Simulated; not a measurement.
Al2P3H3O9: Electric field gradients

The cell is a measured structure from the Crystallography Open Database (COD), its atoms then relaxed with PBE in this cell.

Space group P6_3/m (No. 176); a = 7.8762, c = 7.1237 Å, γ = 120.00°.

```csv
site,Wyckoff,site symmetry,x,y,z
Al,4f,3..,0.3333,0.6667,0.0549
H,6h,m..,0.0174,0.8436,0.2500
P,6h,m..,0.9498,0.6416,0.2500
O17,6h,m..,0.1350,0.6172,0.2500
O23,12i,1,0.8324,0.5603,0.0700
```

One atom of each set is listed.

Method: Kohn–Sham DFT, PBE, plane waves and PAW, scalar-relativistic, 420 eV cutoff, Γ-centred 3×3×3 k-points, Fermi–Dirac smearing 0.02 eV.

V_zz is the principal component of the electric field gradient with the largest magnitude, η = (V_xx − V_yy)/V_zz and C_Q = eQV_zz/h. ν_Q = 3|C_Q|/[2I(2I − 1)].

27Al: I = 5/2, Q = 146.6 mb; ²H: I = 1, Q = 2.858 mb; 17O: I = 5/2, Q = -25.58 mb. Nuclear quadrupole moments: year-2017 set (Pyykkö).

Q: Give the quadrupolar parameters of the distinct sites.

A: 

| site | atoms | first shell | C_Q (MHz) | η | ν_Q (MHz) |
| --- | --- | --- | --- | --- | --- |
| Al | 4 | 6 O at 1.83–1.98 Å | 0.941 | 0.00 | 0.141 |
| H | 6 | 1 P at 1.40 Å; also 2 O at 2.34 Å | 0.120 | 0.01 | 0.180 |
| O17 | 6 | 1 P at 1.56 Å, 2 Al at 1.98 Å | -6.07 | 0.52 | 0.910 |
| O23 | 12 | 1 P at 1.52 Å, 1 Al at 1.83 Å, angle 144° | -6.15 | 0.23 | 0.922 |

An axis of threefold or higher order runs through Al, so V_zz lies along it and η is zero. At H V_zz points along its bond to P (within 1°). At O17 V_zz points along its shortest bond, to P (within 5°). At O23 V_zz points along the shorter of its two bonds, to P (within 8°).

P has no stable isotope with a ground-state quadrupole moment in the table, so these sites are left out.

The entry's hydrogen positions were far off; the other atoms hardly move on relaxation.

The relaxation (10 steps) took 1.9 min of wall time (1.9 min of CPU time) and 0.79 GiB at its peak, on 1 thread of Intel Xeon 6975P-C (Granite Rapids) (x86_64; 48 cores open to the job, memory cap 2.5 GiB, no GPU), a shared host with a load of 0.5 a core.
